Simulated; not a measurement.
Relaxed sheet of NiCl₂, cell area A = 10.332 Å²:

```yaml
crystal:
  lattice:
    - [3.45399, 0.00000, 0.00000]
    - [-1.72700, 2.99125, 0.00000]
    - [0.00000, 0.00000, 31.24103]
  periodic: [true, true, false]
  atoms:
    - { symbol: Cl, position: [0.00000, 0.00000, 0.45789] }
    - { symbol: Ni, position: [0.66667, 0.33333, 0.50000] }
    - { symbol: Cl, position: [0.33333, 0.66667, 0.54211] }
```

All numbers below come from DFT PBE+D3(BJ), scalar-relativistic, plane waves, PAW. Plane waves to 420 eV, a k mesh through Γ of 9×9×1 on the computed 3-atom cell and Gaussian smearing (0.02 eV); collinear spin from starting moments 0.23 1.62 0.23 μB. No periodic images along c.

Under strain along x with y held, atoms relaxed, stress positive in compression; ΔE is the free energy at this smearing, of which the stress is the derivative:

```csv
strain (%),σxx (N/m),σyy (N/m),ΔE (meV/cell),thickness (Å)
-2,1.152,0.291,7.30,2.660
+2,-1.029,-0.267,6.74,2.604
```

Problem. Which in-plane elastic constants follow from the stresses?

Solution. Central differences over Δε = 0.04 give C11 = 54.5 N/m from the stress along the strain and C12 = 14.0 N/m from the stress across it. The sheet is hexagonal, so C22 = C11: Poisson's ratio is C12/C11 = 0.26, Young's modulus (C11² − C12²)/C11 = 51 N/m and the shear modulus (C11 − C12)/2 = 20.3 N/m.

Problem. Do the energies agree?

Solution. The second difference [ΔE(−ε) + ΔE(+ε)]/(A·ε²) = (7.30 + 6.74) meV/(10.332 Å² × 0.0004) × 16.02 N/m per eV/Å² = 54.4 N/m should equal C11 = 54.5 N/m; they differ by 0.2 %, so the two routes agree. The stress in compression and in tension differ in size because of the third-order constants.

Problem. The unstrained thickness between the outer atoms is 2.631 Å. How does it respond?

Solution. d ln t/dε = (2.604 − 2.660)/(2.631 × 0.04) = -0.53: the sheet thins as it is stretched, as its bonds turn towards the plane.

Problem. The gap on the k mesh is 1.110 eV at −2 %, 1.173 eV unstrained and 1.165 eV at +2 %. What is its slope?

Solution. On the stretched side -4 meV a percent, on the compressed side 31 meV a percent. The slopes differ in sign or size, which suggests that different band extrema set the gap on the two sides.

The cell holds one magnetic atom, so it can only be ferromagnetic; an antiferromagnetic order may lie lower. An atom lies near a switch of its D3 coefficient C6 between reference coordination numbers, so the dispersion energy changes steeply there and can make or shift the minimum. Semilocal functionals without U can misjudge the magnetic state of such a slab.

Wall times with 3 atoms in the input, where recorded: PBE+D3(BJ) cell relaxation (2 runs), 81 s to 2.5 min each on 1 to 2 threads; PBE+D3(BJ) relaxation (3 runs), 2.3 to 2.8 min each on 2 threads. They ran on Arm Neoverse V1 (where recorded). Launch command of the longest: `dft run input.yaml --threads 2 --pin off --max-ram 6144MiB --backend cpu --events-out ev --progress --plain --runs-dir out`. The times give a sense of scale, and aren't a controlled comparison. Some hosts were shared, and the program was a development build.
